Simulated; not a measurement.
## What spin–orbit coupling does to the bands of YSb

```
Y Sb
1.0
     0.00000    3.09500    3.09500
     3.09500    0.00000    3.09500
     3.09500    3.09500    0.00000
Y Sb
1 1
Direct
  0.50000 0.50000 0.50000
  0.00000 0.00000 0.00000
```

Atom numbers follow the list: Y1, Sb2.

The cell is COD entry 1537612, as deposited and not checked against the literature; nothing was relaxed. It differs from other determinations.

Levels of theory: DFT, PBE, all-electron LAPW, scalar-relativistic; DFT, PBE, all-electron LAPW, Dirac equation with spin-orbit coupling.

The runs use a Γ-centred 11×11×11 k mesh, Fermi–Dirac smearing of 0.03 eV, basis error target 1 meV/atom, no spin polarisation.

Levels between -8 and 1 eV, each run counted from its own valence-band top where it has a gap, else its Fermi level. Scalar levels are listed once for both spins; with the coupling every spinor state is counted. Levels near the edges of the range can cross them.

Task: At Γ (0.000, 0.000, 0.000) the scalar-relativistic levels are 0.64 (×3). What are they with spin–orbit coupling?

Result: 0.09 (×2), 0.90 (×4).

Task: At X (0.500, 0.000, 0.500) the scalar-relativistic levels are -2.97, -0.83 (×2), -0.51. What are they with spin–orbit coupling?

Result: -2.99 (×2), -1.05 (×2), -0.61 (×2), -0.51 (×2).

Task: At L (0.500, 0.500, 0.500) the scalar-relativistic levels are -4.26, -1.86 (×2). What are they with spin–orbit coupling?

Result: -4.28 (×2), -2.00 (×2), -1.74 (×2).

Of two timed runs behind this (inputs of 2 atoms), the shorter took 24 s of wall time and the longer 3 min, on one thread of Arm Neoverse V1 or Arm Neoverse V2. Launch command: `dft run input.yaml --threads 1 --pin off --max-ram 2048MiB --backend cpu --events-out ev --progress --plain --runs-dir out`. The hosts were shared, and the program was a development build.
